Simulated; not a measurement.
**Ta2C: the effect of functional**

Ta2C:

```xyz
3
Lattice="3.0639 0.0000 0.0000 -1.5320 2.6534 0.0000 0.0000 0.0000 4.8795" Properties=species:S:1:pos:R:3 pbc="T T T"
Ta    1.5320    0.8845    3.6499
Ta    0.0000    1.7690    1.2297
C     0.0000    0.0000    0.0000
```

The cell isn't the ideal one: volume scaled by 0.96.

Alike in all runs:

| Item | Value |
| --- | --- |
| Program | unnamed code |
| Task | single point |
| Potentials or basis | all-electron LAPW, scalar-relativistic |
| Basis error allowed | 0.002 eV/atom |
| k mesh | 10 × 10 × 6 |
| Occupations | fermi-dirac, width 0.05 eV |
| Spin | no spin polarisation |

| functional | cutoff | pressure (GPa) | largest force (eV/Å) |
| --- | --- | --- | --- |
| LDA | 326 eV (chosen from the basis error) | 3.4 | 0.23 |
| PBEsol | 325 eV (chosen from the basis error) | ? | ? |
| r2SCAN | 325 eV (chosen from the basis error) | 13.9 | 0.62 |

Q: What does the run with functional PBEsol give?

A: Pressure 9.1 GPa; largest force 0.37 eV/Å.

Wall time of the runs with 3 atoms in the input: LDA single point, 27 s on 2 threads of Arm Neoverse V2; r2SCAN single point, 29 s on 2 threads of Arm Neoverse V2; PBEsol single point, 38 s on 2 threads of Arm Neoverse V1. This isn't a like-for-like benchmark. The hosts were shared with other jobs. The program was a development build.
